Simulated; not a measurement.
ScIn3: the change of phonon entropy and phonon heat capacity with temperature

All results are calculated. Harmonic vibrational free energy, entropy and heat capacity at constant volume, per atom, from the force constants of a q mesh, imaginary modes left out; plane waves with PAW datasets, Gamma-centred k mesh.

Structure of every row (space group Pm-3m, No. 221):
```
cell vectors (Å)
   4.5398     0.0000     0.0000
   0.0000     4.5398     0.0000
   0.0000     0.0000     4.5398
atoms (fractions of the cell vectors)
Sc  0.00000  0.00000  0.00000
In  0.00000  0.50000  0.50000
In  0.50000  0.00000  0.50000
In  0.50000  0.50000  0.00000
```

Settings of every row: functional PBE; dispersion none; spin none; wave cutoff 420 eV; k mesh 10x10x10; occupations fermi dirac; smearing width 0.15 eV; pressure 0 GPa; phonon method linear response; q mesh 2x2x2.

Limits: metal sensitive to the k mesh.

| row | temperature (K) | phonon entropy (kB/atom) | phonon heat capacity (kB/atom) | phonon free energy (meV/atom) |
| --- | --- | --- | --- | --- |
| 1 | 200 | 4.167 | 2.846 | -17.4 |
| 2 | 300 | 5.34 | 2.93 | -58.7 |
| 3 | 400 | 6.188 | 2.96 | -108.5 |
| 4 | 500 | 6.85 | 2.974 | -164.8 |
| 5 | 600 | 7.393 | 2.982 | -226.2 |
| 6 | 700 | 7.853 | 2.987 | -292 |
| 7 | 800 | ? | ? | ? |
| 8 | 900 | 8.604 | 2.992 | -434 |
| 9 | 1000 | 8.919 | 2.993 | -509.6 |

Question: what phonon entropy and phonon heat capacity should row 7 give?

Worked fit of phonon entropy. Entropy rises as the heat capacity times the change of ln T, so take t = ln(T / 300 K). The shown rows have t = -0.4055, 0, 0.2877, 0.5108, 0.6931, 0.8473, 1.0986, 1.204. Least squares give phonon entropy = 5.3447 + 2.92569 × t + 0.03742 × t² kB/atom; a straight line predicts inner rows, each left out in turn, worse (root mean square 0.0094 against 0.0034 kB/atom). The rows lie off it by 0.003, -0.005, -0.002, 0.001, 0.003, 0.002, 0.000, -0.002 (root mean square 0.0026 kB/atom), a smooth pattern that one more power would take up: the form is only approximate. The slope at t = 0, 2.93 kB/atom, estimates the heat capacity at 300 K. The withheld row has t = 0.9808, so the fit gives 5.3447 + 2.92569 × (0.9808) + 0.03742 × (0.9808)² = 8.250 kB/atom.

The calculation gave 8.252 kB/atom. The fit lies 0.002 kB/atom (0.042 % of the column's range) below it; its largest miss of a shown row is 0.005 kB/atom.

Worked fit of phonon heat capacity. At high temperature a harmonic heat capacity falls short of its limit by a term in 1/T², so take t = (100 K / T)². The shown rows have t = 0.25, 0.11111, 0.0625, 0.04, 0.02778, 0.02041, 0.01235, 0.01. Least squares give phonon heat capacity = 2.9997 − 0.639 × t + 0.098 × t² kB/atom; a straight line predicts inner rows, each left out in turn, worse (root mean square 0.00066 against 0.00029 kB/atom). All shown rows lie on it to the printed digit. The constant, 2.9997 kB/atom, is to be held against the harmonic limit of 3 k_B an atom. The withheld row has t = 0.01562, so the fit gives 2.9997 − 0.639 × (0.01562) + 0.098 × (0.01562)² = 2.990 kB/atom.

The calculation gave 2.99 kB/atom. The fit meets it to the printed digit.

The other values of row 7: phonon free energy -361.4 meV/atom.

The PBE phonon run behind this needed 21 min on one thread of Intel Xeon at 2.7 GHz, with a peak memory of 1.7 GiB. Launch command: `dft run input.yaml --threads 1 --pin off --max-ram 2560MiB --backend cpu --events-out ev --progress --plain --runs-dir out`. The host was shared with other jobs. The program was a development build.
